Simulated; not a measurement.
# Cs2CdCl4: the effect of functional

Crystal: Cs2CdCl4.

```
CELL_PARAMETERS angstrom
-2.63000 2.63000 8.44000
2.63000 -2.63000 8.44000
2.63000 2.63000 -8.44000
ATOMIC_POSITIONS crystal
Cs 0.64300 0.64300 0.00000
Cs 0.35700 0.35700 0.00000
Cd 0.00000 0.00000 0.00000
Cl 0.00000 0.50000 0.50000
Cl 0.50000 0.00000 0.50000
Cl 0.85100 0.85100 0.00000
Cl 0.14900 0.14900 0.00000
```

Alike in all runs:

- Program: an electronic-structure code
- Task: band structure
- Potentials or basis: all-electron LAPW, scalar-relativistic
- Cutoff: 238 eV (chosen from the basis error)
- Basis error allowed: 0.002 eV/atom
- k mesh: 7 × 7 × 7
- Occupations: fermi-dirac, width 0.05 eV
- Spin: no spin polarisation

```tsv
functional	gap on the mesh (eV)	pressure (GPa)	largest force (eV/Å)
PBE	3.48	1.8	0.61
LDA	?	?	?
PBEsol	3.36	0.0	0.37
r2SCAN	4.14	1.0	0.52
```

Task: What does the run with functional LDA give?

Result: gap on the mesh 3.18 eV; pressure -1.5 GPa; largest force 0.22 eV/Å.

Caveats: spin-orbit coupling is left out, which moves the levels of the heavy elements; the mesh misses the band edges, which the band path finds closer together.

Wall time of the runs with 7 atoms in the input: LDA band structure, 56 s; PBEsol band structure, 57 s; PBE band structure, 58 s; r2SCAN band structure, 58 s. They ran on 4 threads of Arm Neoverse V2. The times give a sense of scale, and aren't a controlled comparison. The hosts were shared, so the times are rough. The program was a development build.
